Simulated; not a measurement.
MgSe, DFT, PBEsol, all-electron LAPW, scalar-relativistic, run on 1 thread of Arm Neoverse V1 on a shared host.

The cell is the one relaxed in the Materials Project (mp-1018040), not relaxed further here; entries there can be hypothetical. The listed cell was then made from it by scaling, straining or moving an atom.

Command: `dft run input.yaml --threads 1 --pin off --max-ram 6144MiB --backend cpu --events-out ev --progress --plain --runs-dir out`

```yaml
crystal:
  lattice:
    - [4.1352906406, 0.0, 0.0]
    - [-2.0676453203, 3.5812667468, 0.0]
    - [0.0, 0.0, 6.6775620933]
  atoms:
    - { symbol: Mg, position: [0.6666666667, 0.3333333333, 0.49831224] }
    - { symbol: Mg, position: [0.3333333333, 0.6666666667, 0.99831224] }
    - { symbol: Se, position: [0.6666666667, 0.3333333333, 0.87668776] }
    - { symbol: Se, position: [0.3333333333, 0.6666666667, 0.37668776] }
kpoints:
  mp_grid: { grid: [7, 7, 4] }
  band_path:
    path:
      - [0.0, 0.0, 0.0]
      - [0.5, 0.0, 0.0]
      - [0.3333333333, 0.3333333333, 0.0]
      - [0.0, 0.0, 0.0]
      - [0.0, 0.0, 0.5]
      - [0.5, 0.0, 0.5]
      - [0.3333333333, 0.3333333333, 0.5]
      - [0.0, 0.0, 0.5]
      - [0.5, 0.0, 0.5]
    npoints: 5
scf:
  occupations: { method: fermi_dirac, width: 0.01 }
hamiltonian:
  xc: pbesol
  pseudopotentials: { kind: all_electron, lapw: { basis_error: 0.0005 } }
output:
  forces: true
  stress: true
  eigenvalues: true
```

Problem. How large is the problem that the program sets up?

Solution. 24 irreducible k-points, 965 plane waves at Γ, 41 bands.

Problem. Estimate the wall time and the peak memory.

Solution. 57 s of wall time for 8 SCF iterations, with a peak of 0.38 GiB. Times on shared machines scatter by tens of per cent.
